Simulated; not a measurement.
The system is PdPt.

```
CELL_PARAMETERS angstrom
1.38340 0.79871 4.56037
-1.38340 0.79871 4.56037
0.00000 -1.59741 4.56037
ATOMIC_POSITIONS crystal
Pt 0.50000 0.50000 0.50000
Pd 0.00000 0.00000 0.00000
```

The cell comes from a database or a generator and needn't be the stable form of this composition.

* Program: an electronic-structure code
* Task: relaxation of cell and atoms
* Functional: HSE03
* Potentials or basis: built-in PAW
* Cutoff: 420 eV (not typed: the program's choice for these potentials)
* k mesh: 6 × 6 × 6
* Occupations: fermi-dirac, width 0.05 eV
* Spin: no spin polarisation

At the start: volume 15.12 Å³/atom.

Q: Where does the relaxation end?

A: It ends after 5 steps and the volume is 14.90 Å³/atom (-1.4 %); space group R-3m (No. 166, to 0.05 Å).

Step by step:
| step | energy change (eV) | largest force (eV/Å) | volume (Å³) |
| --- | --- | --- | --- |
| 1 | 0.0000 | 0.0000 | 30.23 |
| 2 | -0.0063 | 0.0000 | 29.86 |
| 3 | -0.0069 | 0.0000 | 29.78 |
| 4 | -0.0069 | 0.0000 | 29.81 |
| 5 | -0.0063 | 0.0000 | 29.81 |

Final structure:
```
Pt Pd
1.0
     1.38389    0.79899    4.49323
    -1.38389    0.79899    4.49323
     0.00000   -1.59798    4.49323
Pt Pd
1 1
Direct
  0.50000 0.50000 0.50000
  0.00000 0.00000 0.00000
```

Caveat: the k mesh is coarse (spacing up to 0.44 Å⁻¹), so the values aren't converged, least of all with exact exchange; the plane-wave basis is chosen anew once the cell has moved, so the energies of steps on either side of that aren't comparable; the PAW data sets come from PBE, with cores solved anew for the run's functional, which leaves a small shift of forces and pressure.

Run time: the HSE03 cell relaxation behind this (2 atoms in its input) took 89 s (wall time) on one NVIDIA H100 GPU, with 2 threads of AMD EPYC 7R13 (Zen 3). The host was shared, so the time is rough. The program was a development build.
